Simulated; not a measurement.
**Several inputs for Ba2MgB6O12**

Cell: a refined structure from the COD, its atoms then relaxed with PBE in this cell.

Space group R-3:H (No. 148); a = 7.0940, c = 16.7210 Å, γ = 120.00°.

| site | Wyckoff | site symmetry | x | y | z |
| --- | --- | --- | --- | --- | --- |
| Ba | 6c | 3. | 0.0000 | 0.0000 | 0.7898 |
| Mg | 3a | -3. | 0.0000 | 0.0000 | 0.0000 |
| B | 18f | 1 | 0.8312 | 0.0557 | 0.4117 |
| O10 | 18f | 1 | 0.9005 | 0.5705 | 0.4131 |
| O16 | 18f | 1 | 0.7838 | 0.8369 | 0.4114 |

One atom of each set is listed; the run and its k-mesh use a cell of 21 atoms with edges of 6.92, 6.92, 6.92 Å.

Reference run. All values are calculated (DFT, PBE, plane waves and PAW, scalar-relativistic, 420 eV cutoff, Γ-centred 4×4×4 k-points, Fermi–Dirac smearing 0.02 eV), not measured.

It gives V_zz (10²¹ V/m²) O16 7.80 (η 0.44), Ba 6.28 (η 0.00), B 2.42 (η 0.68), among others. Each of these runs changes the input as listed (caps on SCF iterations aside):

A. total_charge: not typed → -1; basis.ecutwfc: not typed → 450 eV
B. hamiltonian.xc: pbe → rpbe

Question: How does each run end, and how far do the gradients move?

Answer: 

| run | O16 V_zz (η) | Ba V_zz (η) | B V_zz (η) | largest change of a gradient tensor, all atoms | note |
| --- | --- | --- | --- | --- | --- |
| A | 7.80 (0.46) | 3.69 (0.00) | 2.16 (0.75) | 2.58 | converged; cell charge -1 on a uniform background; no gap left; odd number of electrons without spin polarisation |
| B | 7.95 (0.41) | 6.15 (0.00) | 2.42 (0.68) | 0.16 | converged |

Run A moves them most, on Ba (V_zz from 6.28 to 3.69).

Run A changes total_charge, basis.ecutwfc together, so the table can't tell their shares apart.

On the reference run: Without spin–orbit coupling (the program notes it for Ba) the gradients can shift by some per cent, and by up to a factor of two, as the program warns.

Cost: 3 timed runs behind this (inputs of 21 atoms) took 32 s to 2.5 min of wall time each, on one thread of Intel Xeon Platinum 8488C (Sapphire Rapids). Launch command: `dft run input.yaml --threads 1 --pin off --max-ram 3072MiB --backend cpu --events-out ev --progress --plain --runs-dir out`. The hosts were shared, so the times are rough. The program was a development build.
